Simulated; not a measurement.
**BaZnO₂, a database entry at a rescaled volume**

```
Ba O Zn
1.0
     5.80860    0.00000    0.00000
    -2.90430    5.03039    0.00000
     0.00000    0.00000    6.64544
Ba O Zn
3 6 3
Direct
  0.34700 0.00000 0.33330
  0.00000 0.34700 0.66663
  0.65300 0.65300 0.99997
  0.69800 0.11800 0.04000
  0.88200 0.58000 0.37333
  0.42000 0.30200 0.70667
  0.11800 0.69800 0.96000
  0.58000 0.88200 0.62667
  0.30200 0.42000 0.29333
  0.41800 0.00000 0.83330
  0.00000 0.41800 0.16663
  0.58200 0.58200 0.49997
```

Method: r2SCAN, no spin polarisation; PAW, plane waves to 500 eV, 5×5×4 Γ-centred mesh, fermi-dirac occupations (width 0.0511 eV), atoms fixed.

(1) What do density and ELF say about some of the short contacts?

(2) Which atom feels the largest force, and which way?

(3) Metal or insulator? Give the gap.

(4) Is the cell too large or too small?

Origin: a database entry at a rescaled volume.

Answers

(1) O–Zn at 1.94 Å: least valence density 0.63 e/Å³ and ELF 0.20 there. Ba–O at 2.59 Å: least valence density 0.28 e/Å³ and ELF 0.13 there, a closed-shell (ionic or weak) contact. These are pseudo-fields; inside the PAW spheres they differ from the all-electron ones.

(2) The largest is on O5 (and as large on other atoms): 0.55 eV/Å, components (-0.47, -0.01, 0.28). It makes 5° with the line to a nearest neighbour, Zn12 at 1.94 Å, pointing towards it.

(3) The gap is 2.99 eV, indirect (the least direct gap found is 3.00 eV).

(4) The pressure is 3.7 GPa (compression positive), so with the atoms held at these fractions the cell would first expand.

Run time: the run behind this (12 atoms in its input) took 97 s (wall time) on one thread (processor not recorded). The program was a development build.
